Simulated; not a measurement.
Crystal: SnSb (Stistaite).

```
Sb Sn
1.0
     2.15341    1.24327    3.57375
    -2.15341    1.24327    3.57375
     0.00000   -2.48655    3.57375
Sb Sn
1 1
Direct
  0.50000 0.50000 0.50000
  0.00000 0.00000 0.00000
```

| Property | Result |
| --- | --- |
| Program | unnamed code |
| Task | relaxation of cell and atoms |
| Functional | PBEsol |
| Dispersion | D3(BJ) |
| Potentials or basis | built-in PAW |
| Cutoff | 420 eV (not typed: the program's choice for these potentials) |
| k mesh | 8 × 8 × 8 |
| Occupations | fermi-dirac, width 0.05 eV |
| Spin | no spin polarisation |

At the start: volume 28.70 Å³/atom.

**Question.** How do energy, volume and symmetry change on relaxing?

**Answer.** It ends after 5 steps and the volume is 27.06 Å³/atom (-5.7 %); space group Fm-3m (No. 225, to 0.05 Å).

Step by step:
```
step  energy change (eV)  largest force (eV/Å)  volume (Å³)
   1              0.0000                0.0000        57.41
   2             -0.0231                0.0000        52.06
   3             -0.0395                0.0000        54.35
   4             -0.0398                0.0000        54.11
   5             -0.0390                0.0000        54.11
```

Final structure:
```
Sb Sn
1.0
     2.12280    1.22560    3.46652
    -2.12280    1.22560    3.46652
     0.00000   -2.45120    3.46652
Sb Sn
1 1
Cartesian
  0.0000 0.0000 5.1998
  0.0000 0.0000 0.0000
```

Caveat: the plane-wave basis is chosen anew once the cell has moved, so the energies of steps on either side of that aren't comparable; pairwise dispersion overbinds metals, which lowers pressure and volume; the PAW data sets come from PBE, with cores solved anew for the run's functional, which leaves a small shift of forces and pressure.

Timing: the PBEsol+D3(BJ) cell relaxation behind this (2 atoms in its input) took 13 s on 2 threads of Intel Xeon at 2.7 GHz, with a peak memory of 0.44 GiB. Launch command: `dft run input.yaml --threads 2 --pin off --max-ram 5632MiB --backend cpu --events-out ev --progress --plain --runs-dir out`. The host was shared with other jobs. The program was a development build.
